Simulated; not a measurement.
The system is Te2W.

```xyz
6
Lattice="3.5615 0.0000 0.0000 -1.7808 3.0844 0.0000 0.0000 0.0000 14.8472" Properties=species:S:1:pos:R:3 pbc="T T T"
W     1.7808    1.0281   11.1354
W     0.0000    2.0563    3.7118
Te    0.0000    2.0563    9.3417
Te    1.7808    1.0281    5.5056
Te    1.7808    1.0281    1.9180
Te    0.0000    2.0563   12.9292
```

Measurements of this composition are mostly on another form, of space group No. 31.

Base run:

```yaml
Program: an electronic-structure code
Functional: PBEsol
Potentials_or_basis: built-in PAW
Cutoff: "420 eV (not typed: the program's choice for these potentials)"
k_mesh: 9 × 9 × 2
Occupations: fermi-dirac, width 0.05 eV
Spin: no spin polarisation
```

Its results: band gap on the k mesh 0.94 eV, direct; pressure -2.5 GPa.

**Question.** The run is repeated on the same cell with these changes: functional from PBEsol to r2SCAN; cutoff from 420 eV (not typed: the program's choice for these potentials) to 500 eV (not typed: the program's choice for these potentials). What comes out?

**Answer.** Band gap on the k mesh 1.05 eV, direct; pressure 0.0 GPa.

r2SCAN gives the wider gap, since meta-GGAs in the generalised Kohn-Sham scheme recover part of the derivative discontinuity.

Caveats: spin-orbit coupling is left out, which moves the levels of the heavy elements; the PAW data sets come from PBE, with cores solved anew for the run's functional, which leaves a small shift of forces and pressure; this functional lacks dispersion, which binds the layers, so the pressure and a relaxed spacing across them are unreliable (some runs).

Wall time of the runs with 6 atoms in the input: PBEsol band structure, 29 s; r2SCAN band structure, 73 s. They ran on one thread of Intel Xeon at 2.3 GHz. Launch command: `dft run input.yaml --threads 1 --pin off --max-ram 3584MiB --backend cpu --events-out ev --progress --plain --runs-dir out`. The times give a sense of scale, and aren't a controlled comparison. The hosts were shared, and the program was a development build.
